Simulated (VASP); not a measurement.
Crystal: FePbO3.

```
Pb Fe O
1.0
     3.94754    0.00000    0.00000
     0.00000    3.94754    0.00000
     0.00000    0.00000    3.94754
Pb Fe O
1 1 3
Direct
  0.00000 0.00000 0.00000
  0.50000 0.50000 0.50000
  0.00000 0.50000 0.50000
  0.50000 0.00000 0.50000
  0.50000 0.50000 0.00000
```

Measurements of this composition are mostly on another form, of space group No. 63.

- Program: VASP 6.6.1
- Task: relaxation of cell and atoms
- Functional: SCAN
- Potentials or basis: VASP PAW PBE potentials, release 64 (Pb_d, Fe, O)
- Cutoff: 600 eV
- k mesh: 5 × 5 × 5
- Occupations: fermi-dirac, width 0.05 eV
- Spin: collinear spin, ferromagnetic start
- Starting moments: [0.0, 3.0, 0.0, 0.0, 0.0] μB

At the start: pressure -10.5 GPa; volume 12.30 Å³/atom.

**Question.** Where does the relaxation end?

**Answer.** Over 4 steps the energy falls by 29.9 meV/atom and the volume is 11.46 Å³/atom (-6.9 %); space group Pm-3m (No. 221, to 0.05 Å); moment 3.93 μB per cell.

Step by step:
| step | energy change (eV) | largest force (eV/Å) | pressure (GPa) | volume (Å³) |
| --- | --- | --- | --- | --- |
| 1 | 0.0000 | 0.0000 | -10.49 | 61.51 |
| 2 | -0.0853 | 0.0000 | 8.76 | 54.62 |
| 3 | -0.1494 | 0.0000 | 0.26 | 57.20 |
| 4 | -0.1493 | 0.0000 | 0.01 | 57.29 |

Final structure:
```yaml
crystal:
  lattice:
    - [3.85504, 0.00000, 0.00000]
    - [0.00000, 3.85504, 0.00000]
    - [0.00000, 0.00000, 3.85504]
  atoms:
    - { symbol: Pb, position: [0.00000, 0.00000, 0.00000] }
    - { symbol: Fe, position: [0.50000, 0.50000, 0.50000] }
    - { symbol: O, position: [0.00000, 0.50000, 0.50000] }
    - { symbol: O, position: [0.50000, 0.00000, 0.50000] }
    - { symbol: O, position: [0.50000, 0.50000, 0.00000] }
```

Caveat: the PAW data sets were made with another functional, which shifts forces and pressure a little; a cell with one magnetic atom can't hold antiferromagnetic order, which such compounds often take.

Timing: the SCAN cell relaxation behind this (5 atoms in its input) needed 6.2 min of wall time on one MPI rank of Intel Xeon Platinum 8259CL (Skylake/Cascade Lake). Launch command: `mpirun -np 1 vasp_std > vasp.out`. The host was shared, so the time is rough.
